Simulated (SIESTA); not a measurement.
Runs of SIESTA 5.4.2 on YN. Symmetry: F-43m, No. 216, cubic system. Conventional cell: a = 5.296 Å, b = 5.296 Å, c = 5.296 Å, α = 90.00°, β = 90.00°, γ = 90.00°. Around Y (site symmetry -43m) lie 4 N at 2.29 Å. N (site symmetry -43m) is surrounded by 4 Y at 2.29 Å. The cell comes from a database or a generator and needn't be the stable form of this composition.

```tsv
level	potentials or basis	gap on the mesh (eV)	pressure (GPa)	relaxed volume (Å³/atom)
revPBE	PseudoDojo 0.4 standard (PBE files), DZP (energy shift 0.003 Ry; two zetas on semicore shells)	2.38	0.0	18.95
BLYP	PseudoDojo 0.4 standard (PBE files), DZP (energy shift 0.003 Ry; two zetas on semicore shells)	(b)	0.0	(c)
WC	PseudoDojo 0.4 standard (PBEsol files), DZP (energy shift 0.003 Ry; two zetas on semicore shells)	2.33	0.0	18.18
AM05	PseudoDojo 0.4 standard (PBEsol files), DZP (energy shift 0.003 Ry; two zetas on semicore shells)	2.39	0.0	(a)
RPBE	PseudoDojo 0.4 standard (PBE files), DZP (energy shift 0.003 Ry; two zetas on semicore shells)	2.38	0.0	19.05
```

Alike in all rows: task relaxation of cell and atoms; no spin polarisation; cell relaxed; k mesh 5 × 5 × 5; smearing fermi-dirac 0.05 eV; grid cutoff 800 Ry; energy shift 0.003 Ry.

Q: Estimate the missing entries.

A: (a) 18.21; (b) 2.48; (c) 19.33.

Caveats: the potentials were made for another functional, which shifts forces and pressure; an odd mesh through Γ misses points on the zone boundary, where band edges often lie; the basis of atomic orbitals isn't converged, which shifts pressures, moduli and gaps.

A k mesh can miss the band edges, and the runs leave out spin-orbit coupling on Y.

Runs at the PBE level aren't shown here.

Wall-clock times with 2 atoms in the input: AM05 cell relaxation, 2.8 min; RPBE cell relaxation, 3 min; WC cell relaxation, 3 min; revPBE cell relaxation, 3.1 min; BLYP cell relaxation, 3.7 min. They ran on one thread of AMD EPYC 7R43 (Zen 3). Launch command of the longest: `siesta < YN.fdf > YN.out 2>&1`. The times give a sense of scale, and aren't a controlled comparison. The hosts were shared with other jobs, which can slow a run.
